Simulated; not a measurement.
## Two runs on LiPb

The cell is COD entry 1523130, as deposited and not checked against the literature; nothing was relaxed.

First run: DFT, LDA, PAW with the program's default frozen-core files, scalar-relativistic.

Command: `dft run input.yaml --threads 1 --pin off --max-ram 2048MiB --backend cpu --events-out ev --progress --plain --runs-dir out` The run took 2.9 s on 1 thread of AMD EPYC 9R45 96-Core Processor (Zen 5), with other jobs on the host, peak memory 0.47 GiB.

```yaml
crystal:
  lattice:
    - [2.4935002839, 1.4396230601, 2.06267]
    - [-2.4935002839, 1.4396230601, 2.06267]
    - [0.0, -2.8792461203, 2.06267]
  atoms:
    - { symbol: Li, position: [0.5, 0.5, 0.5] }
    - { symbol: Pb, position: [0.0, 0.0, 0.0] }
kpoints:
  mp_grid: { grid: [10, 10, 10] }
  band_path:
    path:
      - [0.0, 0.0, 0.0]
      - [0.5, 0.5, 0.5]
      - [0.5085850785, 0.4914149215, 0.5]
      - [0.5, -0.4914149215, 0.4914149215]
      - [0.5, 0.0, 0.0]
      - [0.0, 0.0, 0.0]
      - [0.4957074608, -0.4957074608, 0.0]
      - [0.5042925392, 0.0, 0.4957074608]
      - [0.5, 0.0, 0.5]
    npoints: 5
scf:
  occupations: { method: fermi_dirac, width: 0.03 }
hamiltonian:
  xc: lda
  pseudopotentials: { kind: paw }
output:
  forces: true
  stress: true
  eigenvalues: true
  efg: { contact_densities: true }
```

Result: converged; pressure -2.55 GPa; 6 SCF iterations.

No spin–orbit coupling, which matters for the heavy atoms here.

The input is then changed:

```diff
@@ -8,5 +8,5 @@
     - { symbol: Pb, position: [0.0, 0.0, 0.0] }
 kpoints:
-  mp_grid: { grid: [10, 10, 10] }
+  mp_grid: { grid: [10, 10, 10], shift: [0.5, 0.5, 0.5] }
   band_path:
     path:
@@ -25,5 +25,5 @@
 hamiltonian:
   xc: lda
-  pseudopotentials: { kind: paw }
+  pseudopotentials: { kind: paw, source: jth }
 output:
   forces: true
```

**Question.** What does the second run give?

**Answer.** It converged; pressure -2.24 GPa; 7 SCF iterations.

The results part of its log:

```
SCF 1 converged in 7 iterations: F = -11743.177398 eV  dr2 = 4.15e-9
  greatest PAW one-centre occupation: 0.986 electrons in one spin orbital (limit 2), on the Li atom at site 0 (counted from 0), in its partial waves of l = 0
NSCF: frozen V_eff on 41 k-points
SCF converged after 7 iterations
Free energy (F): -11743.177398 eV
Harris-Foulkes:  -11743.177398 eV  (|F-HF|=6.62e-9)
Internal energy: -11743.174184 eV  (E = F + TS)
E sigma→0 (E₀):  -11743.175791 eV
Entropy (-TS):   -0.003214 eV (-1.607 meV/atom)
Fermi energy:    7.557183 eV
--- Per-component energies (eV) ---
  E_band       = -151.423704
  E_kinetic    = 180.798084
  E_local      = -1588.360237  (includes V_loc(G=0)·N_el)
  E_nonlocal   = 793.793141
  E_hartree    = 558.210064
  E_xc         = -276.764232
  E_vxc        = -338.760567  (∫ρ·V_xc dr)
  E_paw        = -10091.508505  (= ΣΔE_a)
  E_vpaw       = -315.311558  (= ΣTr[D̂ρ^β])
  E_aug_tail   = 0.000001  (compensation charges beyond the density's cutoff)
  E_ewald      = -1319.342500
  E_smearing   = -0.003214  (= −TS)
  E_closure    = 0.000000  (closes the sum)
  Σ components = -11743.177398   (vs F -11743.177398, Δ=0.00e0)
--- Forces (eV/Å), atoms counted from 1 ---
  atom   1  Li    -0.00000000     0.00000000     0.00000000
  atom   2  Pb    -0.00000000    -0.00000000     0.00000000
  max |Σ_I F_I| component: 3.39e-30 eV/Å
--- Stress (GPa, compression-positive) ---
       -2.080602       0.000000       0.000000
        0.000000      -2.080602       0.000000
        0.000000       0.000000      -2.547655
  P = ⅓ Tr σ = -2.2363 GPa (-22.363 kbar)
--- PAW observables at the nuclei: V_zz in 10²¹ V/m², potentials from the cell's mean, atoms counted from 1 ---
  atom   1  Li V_zz =    +0.004027   η = 0.0000   by run symmetry: allowed
            electrostatic potential = -169.716847 V   contact ρ = 91.397602 e/Å³
  atom   2  Pb V_zz =    +1.169829   η = 0.0000   by run symmetry: allowed
            electrostatic potential = -17313.709694 V   contact ρ = 20167712.056139 e/Å³
--- Band table (eV; the first three rows and the last of 110) ---
  k-point 0: bands = ["-38.1443", "-9.2207", "-9.2207", "-8.9901", "-8.9901", "-8.9867", "-2.8897", "9.5165", "9.5165", "9.6120", "13.3378", "14.5543", "14.5543"]
  k-point 1: bands = ["-38.1440", "-9.2182", "-9.1809", "-9.0044", "-9.0021", "-8.9876", "-2.6975", "7.9342", "9.7937", "9.8317", "13.6156", "14.7114", "16.2744"]
  k-point 2: bands = ["-38.1437", "-9.2140", "-9.1170", "-9.0274", "-9.0247", "-8.9856", "-2.3326", "6.1815", "10.2924", "10.3167", "13.7338", "15.0187", "16.9996"]
  k-point 109: bands = ["-38.1407", "-9.1494", "-9.1494", "-9.1476", "-8.8672", "-8.8672", "1.4906", "6.8444", "6.8997", "6.9770", "10.2928", "10.3887", "10.6525"]
```
